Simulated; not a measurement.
input.yaml

```yaml
crystal:
  lattice:
    - [3.7656934056, 0.0, 0.0]
    - [0.0, 3.7656934056, 0.0]
    - [0.0, 0.0, 10.0520788366]
  atoms:
    - { symbol: Zr, position: [0.0, 0.5, 0.2148889667] }
    - { symbol: Zr, position: [0.5, 0.0, 0.7851110333] }
    - { symbol: Ge, position: [0.0, 0.0, 0.0] }
    - { symbol: Ge, position: [0.5, 0.5, 0.0] }
    - { symbol: Te, position: [0.0, 0.5, 0.6548475833] }
    - { symbol: Te, position: [0.5, 0.0, 0.3451524167] }
basis:
  ecutwfc: 500
kpoints:
  mp_grid: { grid: [10, 10, 4] }
  band_path:
    path:
      - [[0.0, 0.0, 0.0], [0.0, 0.5, 0.0], [0.5, 0.5, 0.0], [0.0, 0.0, 0.0], [0.0, 0.0, 0.5], [0.0, 0.5, 0.5], [0.5, 0.5, 0.5], [0.0, 0.0, 0.5]]
      - [[0.0, 0.5, 0.0], [0.0, 0.5, 0.5]]
      - [[0.5, 0.5, 0.0], [0.5, 0.5, 0.5]]
    npoints: 14
hamiltonian:
  xc: r2scan
scf:
  occupations: { method: gaussian, width: 0.1 }
output:
  forces: true
  stress: true
  eigenvalues: true
  populations: true
  dos: { projected: true, de: 0.02, nscf_kmesh: { grid: [15, 15, 6] } }
  bader: true
```

It can be run as
```bash
dft run input.yaml --threads 1 --pin off --backend cpu --events-out ev --progress --plain --runs-dir out  # memory cap (--max-ram) not shown
```

Theory: DFT r2SCAN, scalar-relativistic, plane waves, PAW.

From the run's log, abridged:

```
Pseudopotentials: kind: paw
Pseudopotential: Zr, paw, valence charge 12, recommended cutoff 500 eV (meta_gga)
Pseudopotential: Ge, paw, valence charge 14, recommended cutoff 500 eV (meta_gga)
Pseudopotential: Te, paw, valence charge 16, recommended cutoff 500 eV (meta_gga)
Functional definition: r2SCAN
Crystal: 6 atoms, lattice volume = 142.543 Å³
Basis set: ecut = 500 eV, 3605 PW (Γ), exchange–correlation on 120×120×300 points (64 copies of the dense FFT grid, shifted against one another)
Bands: 51, of which v1, the nominal top of the filled ones, is band 42 counted from 1 (41 counted from 0)
Symmetry: 16 space group operations
Space group: P4/nmm (ITA 129), of the structure as read, at distance tolerance 5.2e-5 Å
k-points: 63 of 400
Initial density: superposition of atomic densities (neutral atoms: chi_scale 0, normalization atom), corrected by the library's trained network
Initial wavefunctions: pseudopotential atomic-orbital guess
Functional: x = r2scan, c = r2scan; τ floored in thin density (d = 2e-4 eV/Å³)
SCF iter   1: F=—  HF=-30990.831136 eV  |F-HF|=—  |Δ(HF+E_count)|=         —  Δρ=9.67e-3  dr2=3.76e-1  dr2_τ=2.08e-2  ethr=1.77e-3  ⟨swp⟩=6.7  Hψ=13152  notcnv=0
SCF iter   2: F=—  HF=-30990.904808 eV  |F-HF|=—  |Δ(HF+E_count)|=   7.37e-2  Δρ=5.01e-3  dr2=1.33e-1  dr2_τ=2.83e-3  ethr=4.48e-4  ⟨swp⟩=2.8  Hψ=6065  notcnv=0  defer=107
SCF iter   3: F=—  HF=-30990.895362 eV  |F-HF|=—  |Δ(HF+E_count)|=   9.45e-3  Δρ=1.66e-3  dr2=2.29e-2  dr2_τ=2.13e-4  ethr=1.58e-4  ⟨swp⟩=2.0  Hψ=4046  notcnv=0  defer=107
SCF iter   4: F=—  HF=-30990.893973 eV  |F-HF|=—  |Δ(HF+E_count)|=   1.39e-3  Δρ=8.25e-4  dr2=9.96e-3  dr2_τ=4.64e-5  ethr=2.72e-5  ⟨swp⟩=2.0  Hψ=4050  notcnv=0  defer=107
SCF iter   5: F=—  HF=-30990.893120 eV  |F-HF|=—  |Δ(HF+E_count)|=   8.53e-4  Δρ=4.04e-4  dr2=1.48e-3  dr2_τ=1.41e-5  ethr=1.19e-5  ⟨swp⟩=2.0  Hψ=3615  notcnv=0  defer=107
SCF iter   6: F=—  HF=-30990.893060 eV  |F-HF|=—  |Δ(HF+E_count)|=   6.01e-5  Δρ=1.96e-4  dr2=9.41e-5  dr2_τ=2.47e-6  ethr=1.76e-6  ⟨swp⟩=2.0  Hψ=3708  notcnv=0  defer=107
SCF iter   7: F=—  HF=-30990.893078 eV  |F-HF|=—  |Δ(HF+E_count)|=   1.86e-5  Δρ=5.58e-5  dr2=7.16e-6  dr2_τ=2.96e-7  ethr=1.12e-7  ⟨swp⟩=2.0  Hψ=4549  notcnv=0  defer=107
SCF iter   8: F=—  HF=-30990.893081 eV  |F-HF|=—  |Δ(HF+E_count)|=   2.30e-6  Δρ=1.65e-5  dr2=7.50e-7  dr2_τ=1.06e-8  ethr=8.52e-9  ⟨swp⟩=2.0  Hψ=4337  notcnv=0  defer=107
SCF iter   9: F=-30990.893081 eV  HF=-30990.893081 eV  |F-HF|=1.63e-8  |Δ(HF+E_count)|=   2.28e-7  Δρ=4.64e-6  dr2=5.46e-8  dr2_τ=8.47e-10  ethr=1.19e-10  ⟨swp⟩=9.7  Hψ=15537  notcnv=0
SCF 1 converged in 9 iterations: F = -30990.893081 eV  dr2 = 5.46e-8
SCF converged after 9 iterations
Free energy (F): -30990.893081 eV
Harris-Foulkes:  -30990.893081 eV  (|F-HF|=1.63e-8)
Internal energy: -30990.888133 eV  (E = F + TS)
E sigma→0 (E₀):  -30990.890607 eV
Entropy (-TS):   -0.004948 eV (-0.825 meV/atom)
Fermi energy:    11.735936 eV
--- Per-component energies (eV) ---
  E_band       = -942.808010
  E_kinetic    = 1249.731209
  E_local      = -9244.640802  (includes V_loc(G=0)·N_el)
  E_nonlocal   = 377.737350
  E_hartree    = 4504.704633
  E_xc         = -682.990525
  E_vxc        = -784.678690  (∫ρ·V_xc dr)
  E_paw        = -19383.087919  (= ΣΔE_a)
  E_vpaw       = -1596.124934  (= ΣTr[D̂ρ^β])
  E_aug_tail   = -0.000023  (compensation charges beyond the density's cutoff)
  E_vtau       = 45.749975  (kinetic-family band-sum trace: ∫τ·v_τ [+ j·A + Jᵃ·Aᵃ] dr)
  E_ewald      = -7810.410754
  E_core_change = -1.931304  (= ΣΔE_core)
  E_smearing   = -0.004948  (= −TS)
--- Forces (eV/Å), atoms counted from 1 ---
  atom   1  Zr     0.00000000     0.00000000     0.00257123
  atom   2  Zr     0.00000000     0.00000000    -0.00257123
  atom   3  Ge     0.00000000     0.00000000     0.00000000
  atom   4  Ge     0.00000000     0.00000000     0.00000000
  atom   5  Te     0.00000000     0.00000000    -0.00050750
  atom   6  Te     0.00000000     0.00000000     0.00050750
--- Stress (GPa, compression-positive) ---
        0.007601       0.000000       0.000000
        0.000000       0.007601       0.000000
        0.000000       0.000000       0.024887
  P = ⅓ Tr σ = 0.0134 GPa (0.134 kbar)
--- Band table (eV; the first three rows and the last of 63) ---
  k-point 0: bands = ["-39.3599", "-39.3596", "-25.7652", "-25.7646", "-25.7537", "-25.7532", "-25.7321", "-25.7321", "-25.7303", "-25.7303", "-25.7223", "-25.7221", "-16.7727", "-16.7610", "-16.6361", "-16.6361", "-16.6340", "-16.6340", "-13.3459", "-13.2369", "-13.1021", "-13.0878", "-13.0878", "-13.0438", "-13.0010", "-13.0010", "-12.9520", "-12.9515", "-1.1706", "-0.3463", "-0.0506", "7.1520", "7.2977", "7.8426", "9.0327", "9.0327", "9.9463", "10.3486", "10.3486", "10.4317", "10.4408", "10.4408", "12.2742", "13.4909", "13.5459", "13.5933", "13.9615", "14.0144", "14.0144", "16.1023", "16.1023"]
  k-point 1: bands = ["-39.3599", "-39.3596", "-25.7652", "-25.7646", "-25.7537", "-25.7532", "-25.7321", "-25.7321", "-25.7303", "-25.7303", "-25.7223", "-25.7221", "-16.7725", "-16.7612", "-16.6361", "-16.6361", "-16.6340", "-16.6340", "-13.3459", "-13.2369", "-13.1021", "-13.0878", "-13.0878", "-13.0438", "-13.0010", "-13.0010", "-12.9520", "-12.9515", "-1.1017", "-0.5812", "0.1318", "6.5582", "7.8433", "8.1579", "9.0458", "9.0458", "9.9402", "10.0991", "10.1640", "10.1640", "10.6327", "10.6327", "12.2948", "13.3294", "13.5469", "13.5922", "13.9062", "13.9565", "13.9565", "16.1656", "16.1656"]
  k-point 2: bands = ["-39.3599", "-39.3596", "-25.7652", "-25.7646", "-25.7537", "-25.7532", "-25.7321", "-25.7321", "-25.7303", "-25.7303", "-25.7223", "-25.7221", "-16.7722", "-16.7615", "-16.6361", "-16.6361", "-16.6340", "-16.6340", "-13.3459", "-13.2369", "-13.1021", "-13.0878", "-13.0878", "-13.0438", "-13.0010", "-13.0010", "-12.9520", "-12.9516", "-0.9554", "-0.8216", "0.2426", "6.3152", "7.8440", "9.0049", "9.0597", "9.0597", "9.4223", "9.9341", "10.0706", "10.0706", "10.7332", "10.7332", "12.3157", "13.2573", "13.5480", "13.5911", "13.7886", "13.9000", "13.9000", "16.2278", "16.2278"]
  k-point 62: bands = ["-39.3465", "-39.3465", "-25.7702", "-25.7702", "-25.7371", "-25.7371", "-25.7354", "-25.7354", "-25.7329", "-25.7329", "-25.7160", "-25.7160", "-16.7455", "-16.7455", "-16.7397", "-16.7397", "-16.7326", "-16.7326", "-13.2216", "-13.2216", "-13.1241", "-13.1241", "-13.0957", "-13.0957", "-12.9938", "-12.9938", "-12.9566", "-12.9566", "0.7791", "0.7791", "3.6035", "3.6035", "6.2425", "6.2425", "7.1275", "7.1275", "7.6827", "7.6827", "9.3519", "9.3519", "9.8665", "9.8665", "13.1239", "13.1239", "14.8643", "14.8643", "15.5966", "15.5966", "15.6359", "15.6359", "16.0038"]
--- Löwdin populations: 6 sites ---
  site symbol q [e]
     0     Zr     11.5195
     1     Zr     11.5195
     2     Ge     14.1917
     3     Ge     14.1917
     4     Te     16.1701
     5     Te     16.1701
  spilling = 0.002826 (of n_electrons = 84.000000)
--- Bader charges: 6 sites ---
  site symbol charge [e]  shift [e]
     0     Zr      1.6184     0.0001
     1     Zr      1.6183     0.0001
     2     Ge     -0.6530     0.0000
     3     Ge     -0.6530     0.0000
     4     Te     -0.9653     0.0001
     5     Te     -0.9653     0.0001
  estimated error of the sums over rays = 7.1e-4 e
```

The calculation finished and met its thresholds.

The cell holds layers, and r2SCAN describes their binding at middle range but leaves out its long-range dispersion part.

The r2SCAN single point behind this (6 atoms in its input) needed 3.4 min of wall time on one thread (processor not recorded). The program was a development build.
